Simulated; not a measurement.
A first try at a reaction energy of BaIrO3 from BaO and IrO2, using the Python package of the program (0.2.0).

`reaction_bairo3.py`:
```python
"""Reaction energy of BaIrO3 from BaO and IrO2, after relaxing cells and atoms."""

from collections import Counter
import warnings

import dft as az
import numpy as np
from pymatgen.analysis.reaction_calculator import ComputedReaction
from pymatgen.entries.computed_entries import ComputedEntry

PHASES = {
    "BaIrO3 Pm-3m": (
        [[4.1009, 0.0, 0.0], [0.0, 4.1009, 0.0], [0.0, 0.0, 4.1009]],
        [
            ("Ba", [0.5, 0.5, 0.5]),
            ("Ir", [0.0, 0.0, 0.0]),
            ("O", [0.5, 0.0, 0.0]),
            ("O", [0.0, 0.5, 0.0]),
            ("O", [0.0, 0.0, 0.5]),
        ],
    ),
    "BaO Fm-3m": (
        [[0.0, 2.75, 2.75], [2.75, 0.0, 2.75], [2.75, 2.75, 0.0]],
        [
            ("Ba", [0.0, 0.0, 0.0]),
            ("O", [0.5, 0.5, 0.5]),
        ],
    ),
    "IrO2 P4_2/mnm": (
        [[4.5051, 0.0, 0.0], [0.0, 4.5051, 0.0], [0.0, 0.0, 3.1586]],
        [
            ("Ir", [0.0, 0.0, 0.0]),
            ("Ir", [0.5, 0.5, 0.5]),
            ("O", [0.3077, 0.3077, 0.0]),
            ("O", [0.1923, 0.8077, 0.5]),
            ("O", [0.6923, 0.6923, 0.0]),
            ("O", [0.8077, 0.1923, 0.5]),
        ],
    ),
}
MOMENTS = {"Ir": 0.5}  # parallel starting moments in muB


def build(vectors, sites):
    crystal = az.Crystal(lattice=az.Lattice.of(vectors))
    for symbol, position in sites:
        crystal = crystal.atom(symbol, position)
    return crystal

POLARISED = {"BaIrO3 Pm-3m", "IrO2 P4_2/mnm"}


def run_phase(name, crystal):
    calc = (
        crystal.calculation()
        .functional("lda")
        .basis(450)
        .kpoints(spacing=0.33)
        .occupations("fermi_dirac", width=0.05)
        .scf(max_iterations=3)
        .stress()
    )
    if name in POLARISED:
        calc = calc.spin("collinear")
    calc = calc.relax(force_tolerance=0.02, max_steps=30, cell=True)
    return calc.run(threads=1, backend="cpu")


def counts(outcome):
    return Counter(site.symbol for site in outcome.lattice.sites)


def volume_per_atom(outcome):
    return abs(np.linalg.det(outcome.lattice.cell_ang)) / len(outcome.lattice.sites)

warnings.simplefilter("ignore", az.DeckWarning)

phases = {name: build(*cell) for name, cell in PHASES.items()}
for name in ["BaIrO3 Pm-3m", "IrO2 P4_2/mnm"]:
    phases[name] = phases[name].moments({e: m for e, m in MOMENTS.items() if e in phases[name].species()})

done = {}
for name, crystal in phases.items():
    done[name] = run_phase(name, crystal)
    print(f"{name}: {done[name].report['energy_sigma0_ev']:.4f} eV, {len(done[name].lattice.sites)} atoms")

entry = {name: ComputedEntry(dict(counts(o)), o.report["energy_sigma0_ev"]) for name, o in done.items()}
reaction = ComputedReaction([entry["BaO Fm-3m"], entry["IrO2 P4_2/mnm"]], [entry["BaIrO3 Pm-3m"]])
reaction.normalize_to(entry["BaIrO3 Pm-3m"].composition.reduced_composition)
print(reaction)
print("energy per formula unit of the product:", round(reaction.calculated_reaction_energy, 4), "eV")
for name, o in done.items():
    print(f"  {name:18s} {volume_per_atom(o):7.3f} A^3/atom")
```

`python reaction_bairo3.py` gives:
```text
Traceback (most recent call last):
  File "reaction_bairo3.py", line 84, in <module>
    done[name] = run_phase(name, crystal)
                 ~~~~~~~~~^^^^^^^^^^^^^^^
  File "reaction_bairo3.py", line 66, in run_phase
    return calc.run(threads=1, backend="cpu")
           ~~~~~~~~^^^^^^^^^^^^^^^^^^^^^^^^^^
  ...
dft.NonConvergedError: did not converge after 3 iterations: dr2 = 4.72e-1 (threshold 1.00e-7), under the density mixer `msr1`, which `scf.mixing.algorithm: auto` chose by the deck's other keys (type `scf.mixing.algorithm: msr1` to keep it); raise `scf.max_iter`, which need not help a stalled SCF, or adjust the mixing (`scf.mixing`) or, under a smearing, its width (`scf.occupations.width`, in either direction: another width is another result); this SCF holds its density and magnetisation to the symmetry operations that it keeps, and cannot end on a state that breaks one of them: if the state sought breaks one, re-run with `crystal.symmetry.detect: false`, without `crystal.symmetry.time_reversal: true`, on a non-collinear deck whose state breaks time reversal, with `crystal.symmetry.time_reversal: false` beside it (there exact exchange or a DFT+U term alone can polarise the run; a magnetic state wants starting moments), where the deck allows it (that run may end on another state, and need not converge either); the iterations of this SCF solved its open shells (`scf.mixing.spin_hold`): under `scf.lower_state_search: off` none does, but the run then seeks no lower state either and [...]
```
(Library frames cut from the traceback.)

Why does it end like this?

The fault: the SCF is allowed too few iterations. The correction:

```diff
--- before
+++ after
@@ -59,3 +59,2 @@
         .occupations("fermi_dirac", width=0.05)
-        .scf(max_iterations=3)
         .stress()
```

With that change:

```console
$ python reaction_bairo3.py
RunWarning: the starting moments were not kept: the SCF closed with an absolute magnetisation of 1.2e-5 μB, where they sum to 0.5 μB in size (1 site). That is at most 0.1 of that sum. Measured as [...]
BaIrO3 Pm-3m: -19109.4158 eV, 5 atoms
BaO Fm-3m: -6337.6081 eV, 2 atoms
IrO2 P4_2/mnm: -25543.2048 eV, 6 atoms
BaO + IrO2 -> BaIrO3
energy per formula unit of the product: -0.2054 eV
  BaIrO3 Pm-3m        12.502 A^3/atom
  BaO Fm-3m           20.064 A^3/atom
  IrO2 P4_2/mnm       10.278 A^3/atom
```
(Warnings from the package without file and line, shortened, repeats left out.)

Caveats:
- Total energies depend on the potentials; only differences at equal settings carry meaning.
- The SCF didn't keep the moments it started from (some shrank, vanished or turned); what is printed is the state reached.
- For the metals among these phases the mesh is modest: differences between phases can be off by up to 40 meV an atom.
- Spin-orbit coupling, which matters for elements this heavy, is left out.
- The cells come from databases of deposited and of computed structures, and not all need be stable phases.
- The reactants and the product are the structures named, not necessarily the lowest of each compound, so sign and change of volume hang on that choice. Magnetic phases start from parallel moments and may not end in their lowest magnetic state. A semilocal functional's error on such energies is often 0.05 to 0.1 eV an atom, and 0.1 to 0.3 eV against gases such as O2 or F2.
- The script silences the warnings on its input, which a real study should read.
- Finished in 74 s on 1 thread of Arm Neoverse V1, on a shared host, peak memory 0.61 GiB.

(Lines on the test bed's own set-up are left out of the output.)
